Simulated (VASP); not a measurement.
GaSn3 under changes of volume

One of the cells (25.865 Å³/atom); the others are scaled copies at fixed shape and fractional positions:

```
Sn Ga
1.0
    -2.28745    2.28745    4.94326
     2.28745   -2.28745    4.94326
     2.28745    2.28745   -4.94326
Sn Ga
3 1
Direct
  0.50000 0.50000 0.00000
  0.25000 0.75000 0.50000
  0.75000 0.25000 0.50000
  0.00000 0.00000 0.00000
```

The cell comes from a database or a generator and needn't be the stable form of this composition.

- Program: VASP 6.6.1
- Functional: PBE
- Potentials or basis: VASP PAW PBE potentials, release 64 (Sn_d, Ga_d)
- Cutoff: 520 eV
- k mesh: 8 × 8 × 8
- Occupations: fermi-dirac, width 0.05 eV
- Spin: no spin polarisation

```csv
volume (Å³/atom),energy over the lowest point (meV/atom),pressure (GPa)
23.837,?,?
24.344,19.48,3.8
24.851,9.54,2.5
25.865,0.23,0.5
26.372,0.00,-0.4
26.880,2.27,-1.1
```

Question: What does the run at 23.837 Å³/atom give?

Answer: Energy over the lowest point 33.63 meV/atom; pressure 5.2 GPa.

Worked out: A Birch-Murnaghan fit of order 3 (a polynomial in V^(-2/3)) to the other rows has its minimum at 26.16 Å³/atom with B0 = V·E''(V) = 43 GPa and B' = 5.8 at fixed shape and positions, which overstates the stiffness. It gives 33.60 meV/atom at 23.837 Å³/atom, against the run's 33.63, and -dE/dV = 5.2 GPa, against 5.2.

Energies are extrapolated to zero smearing.

Cost: 6 timed runs behind this (PBE equation of state; inputs of 4 atoms) took 5.6 to 7.9 min of wall time each (median 6.4 min), on one MPI rank of AMD EPYC 7R43 (Zen 3). Launch command: `mpirun -np 1 vasp_std > vasp.out`. The hosts were shared with other jobs, which can slow a run.
